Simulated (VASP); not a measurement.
Write the native input for VASP 6.6.1 that does the following.

```yaml
Task: band structure
Functional: TB-mBJ
Potentials_or_basis: VASP PAW PBE potentials, release 64 (Sn_d, S)
Cutoff: 520 eV
k_mesh: 8 × 8 × 5
Occupations: fermi-dirac, width 0.05 eV
Spin: no spin polarisation
Further_INCAR_settings: ALGO = Normal; EDIFF = 1e-06
```

SnS2 (Berndtite-2T):

```
CELL_PARAMETERS angstrom
3.63900 0.00000 0.00000
-1.81950 3.15147 0.00000
0.00000 0.00000 5.86800
ATOMIC_POSITIONS crystal
Sn 0.00000 0.00000 0.00000
S 0.66667 0.33333 0.75000
S 0.33333 0.66667 0.25000
```

These files were run (other wordings do the same):

POSCAR

```
SnS2
1.0
    3.6390000000      0.0000000000      0.0000000000
   -1.8195000000      3.1514664444      0.0000000000
    0.0000000000      0.0000000000      5.8680000000
Sn S
1 2
Direct
    0.0000000000      0.0000000000      0.0000000000
    0.6666666667      0.3333333333      0.7500000000
    0.3333333333      0.6666666667      0.2500000000
```

INCAR.step1

```
PREC     = Accurate       # precision mode
ENCUT    = 520            # plane-wave cutoff, eV
EDIFF    = 1E-5           # SCF threshold, eV
ISMEAR   = -1             # smearing method
SIGMA    = 0.05           # smearing width, eV
LREAL    = False          # projectors in reciprocal space
LASPH    = True           # aspherical terms in the spheres
NELM     = 100            # most SCF steps
ALGO     = Normal         # electronic algorithm
ISIF     = 2              # what is computed and relaxed
LWAVE    = True           # write WAVECAR
LCHARG   = False          # write CHGCAR
GGA      = PE             # functional
```

INCAR.step2

```
PREC     = Accurate       # precision mode
ENCUT    = 520            # plane-wave cutoff, eV
EDIFF    = 1E-6           # SCF threshold, eV
ISMEAR   = -1             # smearing method
SIGMA    = 0.05           # smearing width, eV
LREAL    = False          # projectors in reciprocal space
LASPH    = True           # aspherical terms in the spheres
NELM     = 100            # most SCF steps
ALGO     = Normal         # electronic algorithm
ISIF     = 2              # what is computed and relaxed
LWAVE    = False          # write WAVECAR
LCHARG   = False          # write CHGCAR
METAGGA  = MBJ            # meta-GGA
ISTART   = 1
```

KPOINTS

```
regular mesh
0
Gamma
  8 8 5
```

KPOINTS_OPT

```
path GMKGALHA,LM,KH
15
line-mode
reciprocal
 0.0000000000  0.0000000000  0.0000000000  G
 0.5000000000  0.0000000000  0.0000000000  M

 0.5000000000  0.0000000000  0.0000000000  M
 0.3333333333  0.3333333333  0.0000000000  K

 0.3333333333  0.3333333333  0.0000000000  K
 0.0000000000  0.0000000000  0.0000000000  G

 0.0000000000  0.0000000000  0.0000000000  G
 0.0000000000  0.0000000000  0.5000000000  A

 0.0000000000  0.0000000000  0.5000000000  A
 0.5000000000  0.0000000000  0.5000000000  L

 0.5000000000  0.0000000000  0.5000000000  L
 0.3333333333  0.3333333333  0.5000000000  H

 0.3333333333  0.3333333333  0.5000000000  H
 0.0000000000  0.0000000000  0.5000000000  A

 0.5000000000  0.0000000000  0.5000000000  L
 0.5000000000  0.0000000000  0.0000000000  M

 0.3333333333  0.3333333333  0.0000000000  K
 0.3333333333  0.3333333333  0.5000000000  H
```

Potentials or basis: VASP PAW PBE potentials, release 64 (Sn_d, S).

The run is started by

```sh
$ cat potpaw_PBE.64/Sn_d/POTCAR potpaw_PBE.64/S/POTCAR > POTCAR
$ cp INCAR.step1 INCAR
$ mpirun -np 1 vasp_std > vasp.out
$ cp INCAR.step2 INCAR
$ mpirun -np 1 vasp_std > vasp.out
```

Results of the run:

```json
{
  "Band gap on the k mesh": "2.26 eV, indirect (least direct gap 2.70 eV)",
  "Band gap along the path": "2.24 eV, indirect (least direct gap 2.71 eV)"
}
```

Caveat: spin-orbit coupling is left out, which moves the levels of the heavy elements.

Wall time 3.2 min on 1 thread of Intel(R) Xeon(R) 6975P-C (Granite Rapids), on a shared host, peak memory 0.22 GiB.
